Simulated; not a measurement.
The system is TiPd3.

```
CELL_PARAMETERS angstrom
3.82000 0.00000 0.00000
0.00000 3.82000 0.00000
0.00000 0.00000 3.82000
ATOMIC_POSITIONS crystal
Pd 0.50000 0.50000 0.00000
Pd 0.50000 0.00000 0.50000
Pd 0.00000 0.50000 0.50000
Ti 0.00000 0.00000 0.00000
```

| Item | Value |
| --- | --- |
| Program | unnamed code |
| Task | single point |
| Functional | PBE |
| Potentials or basis | built-in PAW |
| Cutoff | 420 eV (not typed: the program's choice for these potentials) |
| k mesh | 7 × 7 × 7 |
| Occupations | fermi-dirac, width 0.05 eV |
| Spin | no spin polarisation |

On this cell: pressure 17.9 GPa; largest force zero by symmetry; band gap on the k mesh none (metal or under the smearing width).

The same run follows on a disturbed copy (atoms moved at random, drawn with an rms of 0.05 Å):

```
CELL_PARAMETERS angstrom
3.82000 0.00000 0.00000
0.00000 3.82000 0.00000
0.00000 0.00000 3.82000
ATOMIC_POSITIONS crystal
Pd 0.50305 0.48460 0.99315
Pd 0.50305 0.00477 0.50674
Pd 0.99757 0.49791 0.50841
Ti 0.99439 0.99652 0.01584
```

What does the disturbed cell give?

The energy (extrapolated to zero smearing) moves by +15.2 meV/atom; pressure 18.5 GPa; largest force 1.144 eV/Å; band gap on the k mesh none (metal or under the smearing width).

Forces on the atoms (eV/Å):
```
Pd  -0.242  0.700  0.872
Pd  -0.240 -0.792 -0.314
Pd   0.311  0.182 -0.365
Ti   0.171 -0.090 -0.194
```

Stress tensor (GPa, compression positive):
```
18.28  0.02 -0.23
 0.02 18.49  0.49
-0.23  0.49 18.76
```

Caveats: so large a pressure means that the cell lies far from this level's equilibrium, or that cutoff or potentials fall short (some runs).

Cost: of two timed runs behind this (PBE single point; inputs of 4 atoms), the shorter took 1.5 s of wall time and the longer 18 s, on 2 threads of Arm Neoverse V2. Launch command: `dft run input.yaml --threads 2 --pin off --max-ram 5120MiB --backend cpu --events-out ev --progress --plain --runs-dir out`. The hosts were shared, so the times are rough. The program was a development build.
